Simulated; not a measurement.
A 5-atom cell of BaBiO2Cl (I4mm) from a materials database, relaxed with r2SCAN+rVV10, was run under altered settings. All numbers are computed, without spin polarisation but where a row says otherwise.

```
Ba Bi Cl O
1.0
    -2.00415    2.00415    6.56672
     2.00415   -2.00415    6.56672
     2.00415    2.00415   -6.56672
Ba Bi Cl O
1 1 1 2
Cartesian
  0.0000 0.0000 11.3561
  0.0000 0.0000 2.1916
  0.0000 0.0000 6.4195
  0.0000 2.0041 3.1498
  2.0041 0.0000 3.1498
```

The base run's other keys:
```yaml
kpoints:
  mp_grid: { grid: [6, 6, 6] }
hamiltonian:
  xc: pbesol
scf:
  occupations: { method: fixed }
  n_extra_bands: 5
```

It takes 7 iterations with 2057 plane waves at 420 eV and 30 k points, and leaves a mean stress of -0.39 GPa. The gap over this mesh is 1.736 eV. It ran on 4 threads of Arm Neoverse N1 (shared host).

Outcomes, with energy and stress as changes against the base:
```csv
setting,outcome,ΔF (meV/atom),Δ mean stress (GPa),gap on the mesh (eV),iterations,wall time
"kpoints.mp_grid.shift: [0.5, 0.5, 0.5]",converged,0.0,0.00,1.740,7,4.7 s
"kpoints.mp_grid.grid: [2, 2, 2]",converged,-16.4,-0.10,1.738,7,1 s
scf.mixing.ndim: 2,converged,0.0,0.00,1.736,12,5.8 s
accuracy: low,converged,0.0,0.00,1.736,7,4.7 s
basis.ecutrho_ratio: 8,converged,0.0,0.00,1.736,7,5 s
basis.xc_grid: 1,converged,0.0,0.00,1.736,7,4.7 s
scf.occupations: methfessel_paxton 0.05,converged,0.0,0.00,1.736,7,4.7 s
basis.xc_grid: 3,converged,0.0,0.00,1.736,7,4.8 s
"kpoints.mp_grid.grid: [4, 4, 4]",converged,+0.3,0.00,1.736,7,2.4 s
basis.ecutwfc: 200,"converged, warned",+4391,+2.74,1.514,8,2 s
scf.mixing.ndim: 30,converged,0.0,0.00,1.736,7,4.7 s
basis.ecutwfc: 120,"converged, warned",+56876,-6.23,0.280,10,1.6 s
```
A dash marks a value that wasn't obtained or can't be compared. Stress is positive in compression. The base took 4.7 s.

- kpoints.mp_grid.grid: [2, 2, 2]. The free energy moves by -16.4 meV an atom, the mean stress by -0.10 GPa (single components by up to 0.9) and the gap on the mesh by +0.001 eV (to 1.738). The mesh is too coarse.
- basis.ecutwfc: 200. 683 plane waves in place of 2057. The free energy moves by +4391 meV an atom, the mean stress by +2.74 GPa and the gap on the mesh by -0.222 eV (to 1.514). The basis is too small: these are errors of the cutoff. Warned: cutoff below recommended.
- basis.ecutwfc: 120. 311 plane waves in place of 2057. The free energy moves by +56876 meV an atom, the mean stress by -6.23 GPa and the gap on the mesh by -1.456 eV (to 0.280). The basis is too small: these are errors of the cutoff. Warned: cutoff below recommended, metallic iterate.

Within 1 meV an atom, 0.1 GPa and 0.005 eV of the base stay: kpoints.mp_grid.shift: [0.5, 0.5, 0.5]; scf.mixing.ndim: 2; accuracy: low; basis.ecutrho_ratio: 8; basis.xc_grid: 1; scf.occupations: methfessel_paxton 0.05; basis.xc_grid: 3; kpoints.mp_grid.grid: [4, 4, 4]; scf.mixing.ndim: 30.

Spin-orbit coupling is left out; in compounds of Pb, Bi, Tl or Hg it can lower a gap by up to about 1 eV, split its edges or invert the bands.
